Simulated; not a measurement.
# TiS3: stable or not

It was relaxed at this level from a measured cell (COD).

All numbers below come from DFT PBE, scalar-relativistic, plane waves, PAW. Cutoff 420 eV, Γ-centred 8×10×4 mesh (8-atom cell), Gaussian smearing of 0.01 eV, no spin polarisation.

```
Ti S
1.0
     5.03209    0.00000    0.00000
     0.00000    3.41847    0.00000
    -1.09060    0.00000    9.65617
Ti S
2 6
Direct
  0.28017 0.25000 0.63866
  0.71983 0.75000 0.36134
  0.48265 0.25000 0.20537
  0.51735 0.75000 0.79463
  0.75975 0.25000 0.54549
  0.24025 0.75000 0.45451
  0.89053 0.25000 0.20606
  0.10947 0.75000 0.79394
```

Energies over the elements count from the elements' standard structures at the same level, with no fitted energy shifts.

**Question.** These tests were run: energy against the elements; phonons on a 1×2×1 q mesh. What do they show?

**Answer.**

| test | result |
| --- | --- |
| energy against the elements | −0.985 eV/atom |
| phonons on a 1×2×1 q mesh | no imaginary mode on the mesh, but the interpolation dips to 19i cm⁻¹ between its points |

It fails none of these tests outright. Competing phases weren't compared here. Undecided within the accuracy: phonons on a 1×2×1 q mesh.

No dispersion correction is applied, so the spacing and binding between layers, chains or molecules are poorly described. The reference form of S is held partly by dispersion forces, which this level lacks. The run for the phonons used an 8×10×4 k mesh.

Wall time of the runs, where recorded: PBE single point (8 atoms), 19 s; PBE cell relaxation (2 runs, 8 atoms), 78 s to 3.1 min each; PBE phonon run, 20 min. They ran on one thread of Intel Xeon Platinum 8488C (Sapphire Rapids). The times give a sense of scale, and aren't a controlled comparison. The hosts were shared, so the times are rough. The program was a development build.
